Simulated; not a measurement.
Ba₂HN: quadrupole couplings from first principles

```yaml
crystal:
  lattice:
    - [2.01300, 1.16221, 6.83100]
    - [-2.01300, 1.16221, 6.83100]
    - [0.00000, -2.32441, 6.83100]
  atoms:
    - { symbol: Ba, position: [0.24004, 0.24004, 0.24004] }
    - { symbol: Ba, position: [0.75996, 0.75996, 0.75996] }
    - { symbol: H, position: [0.00000, 0.00000, 0.00000] }
    - { symbol: N, position: [0.50000, 0.50000, 0.50000] }
```

Atoms are numbered in the order listed.

The cell is a measured one (Crystallography Open Database entry 4030485); the temperature and pressure of the measurement aren't taken into account, and nothing was relaxed.

All numbers are computed: DFT, PBE, all-electron PAW with datasets made for the crystal, scalar-relativistic; DFT, PBE, PAW with the program's default frozen-core files, scalar-relativistic.

For the crystal-made all-electron datasets (AE datasets): a Γ-centred 9×9×9 k mesh, Fermi–Dirac smearing of 0.01 eV, cutoff 280 eV (chosen by the program for this cell), no spin polarisation. PAW takes a cutoff of 420 eV at this cell. The runs share mesh, smearing and spin set-up.

Spin–orbit coupling is left out, which moves gradients at and beside heavy atoms by some per cent and at worst by a factor of two.

Vzz is the principal value of largest size of the traceless field-gradient tensor, in 10²¹ V/m², and η = (Vxx − Vyy)/Vzz with |Vzz| ≥ |Vyy| ≥ |Vxx|.

(1) Give the field gradient at each independent site.

Results:

(1) 
| site | site symmetry | Vzz (η), AE datasets | Vzz (η), PAW |
| --- | --- | --- | --- |
| Ba1 | 3m | 3.23 (η = 0.00) | 3.24 (η = 0.00) |
| H3 | -3m | 0.03 (η = 0.00) | 0.03 (η = 0.00) |
| N4 | -3m | 0.32 (η = 0.00) | 0.32 (η = 0.00) |

Cost: of two timed runs behind this (inputs of 4 atoms), the shorter needed 15 s of wall time and the longer 17 s, on one thread (processor not recorded). The program was a development build.
